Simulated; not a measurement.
**Magnetovolume behaviour of TlCrTe2 (P-3m1)**

The reference geometry is a structure from the Materials Project; nothing is relaxed.

Functional, mesh and filling: PBE, 8×8×4 k mesh, Fermi–Dirac smearing of 0.1 eV. PAW means the program on its default frozen-core files; LAPW is all-electron LAPW. Site moments are integrated in spheres about the atoms, whose radii differ between the methods.

The reference run was typed so:

```yaml
crystal:
  lattice:
    - [4.1098329924, 0.0, 0.0]
    - [-2.0549164962, 3.5592197767, 0.0]
    - [0.0, 0.0, 7.94888338]
  atoms:
    - { symbol: Cr, position: [0.0, 0.0, 0.5], spin: 3.0 }
    - { symbol: Tl, position: [0.0, 0.0, 0.0] }
    - { symbol: Te, position: [0.6666666667, 0.3333333333, 0.68330262] }
    - { symbol: Te, position: [0.3333333333, 0.6666666667, 0.31669738] }
magnetization:
  spin_polarized: true
kpoints:
  mp_grid: { grid: [8, 8, 4] }
scf:
  occupations: { method: fermi_dirac, width: 0.1 }
hamiltonian:
  xc: pbe
  pseudopotentials: { kind: paw }
output:
  forces: true
  stress: true
  eigenvalues: true
  populations: true
  write_density: true
  write_potential: true
  elf: true
  volumetric_format: npy
```

Command: `dft run input.yaml --threads 2 --pin off --max-ram 6144MiB --backend cpu --events-out ev --progress --plain --runs-dir out`

The input for «volume scaled by 1.06» by LAPW differs from it in these lines, output keys apart:

```diff
-    - [4.1098329924, 0.0, 0.0]
-    - [-2.0549164962, 3.5592197767, 0.0]
-    - [0.0, 0.0, 7.94888338]
+    - [4.190438417, 0.0, 0.0]
+    - [-2.0952192085, 3.6290261222, 0.0]
+    - [0.0, 0.0, 8.1047834182]
-  pseudopotentials: { kind: paw }
+  pseudopotentials: { kind: all_electron, lapw: { basis_error: 0.001 } }
```

The cell shown is scaled evenly to other volumes, and every spin-polarised run starts from the same moments.

The search for lower states is left at its default.

```
V/V₀  Å³/atom  M PAW (μB/cell)  M LAPW (μB/cell)  largest site moment, PAW (μB)  P PAW (GPa)  P LAPW (GPa)  F − F(unpolarised), PAW (meV/atom)
 0.7    20.35             2.45                 –                           2.21            ?             –                                -104
0.76    22.09             2.69              2.69                           2.48         21.3          21.3                                   ?
0.82    23.84             2.84              2.84                           2.69         13.0          13.0                                -203
0.88    25.58             2.95                 –                           2.86          7.2             –                                -250
0.94    27.32             3.02                 –                           3.00          3.0             –                                -294
   1    29.07             3.05              3.05                           3.11         -0.1          -0.1                                -334
1.06    30.81             3.05              3.05                           3.21         -2.3          -2.3                                   ?
1.12    32.56             3.05                 –                           3.30         -3.9             –                                -400
 1.2    34.88             3.04                 –                           3.41         -5.3             –                                -436
```

What belongs in the row "0.76", column "F − F(unpolarised), PAW (meV/atom)"?

-153.

Give the missing entry: row "0.7", column "P PAW (GPa)".

33.1.

What belongs in the row "1.06", column "F − F(unpolarised), PAW (meV/atom)"?

-369.

The moments survive down to the smallest volume, V/V₀ = 0.7 at 33 GPa, where the largest is 2.21 μB.

How fast does the largest site moment change with volume about V₀?

d ln m/d ln V ≈ ln(3.207/3.001)/ln(1.06/0.94) = 0.55. The cell's moment hardly changes over this step, so the change is one of how the spin density is shared between this sphere and its surroundings.

Fit a third-order Birch–Murnaghan equation to the PAW pressures of the magnetic runs between 0.85 and 1.11 V₀. What are the zero-pressure volume and bulk modulus, and what do the unpolarised runs give?

V = 29.01 Å³/atom (0.998 V₀), B = 44 GPa, B′ = 4.2, with a worst miss of 0.01 GPa. The unpolarised pressures, 2.9, -0.9, -3.5, -5.3 GPa at V/V₀ = 0.88, 0.94, 1, 1.06, give 26.85 Å³/atom and 54 GPa, so the moments change the volume by +8.0 %. Cell shape and inner coordinates are held, so these aren't the relaxed crystal's values unless symmetry fixes them.

 Spin–orbit coupling is left out although heavy atoms are present. These are results for the start and cell typed. The real compound can order otherwise, in a larger cell, or not at all, since semilocal functionals at zero temperature often overstate magnetism.

Time and hardware: 22 timed runs behind this (inputs of 4 atoms) needed 1.7 to 48 s of wall time each (median 5.9 s), on 2 threads of AMD EPYC 9R14 (Zen 4). The hosts were shared, and the program was a development build.
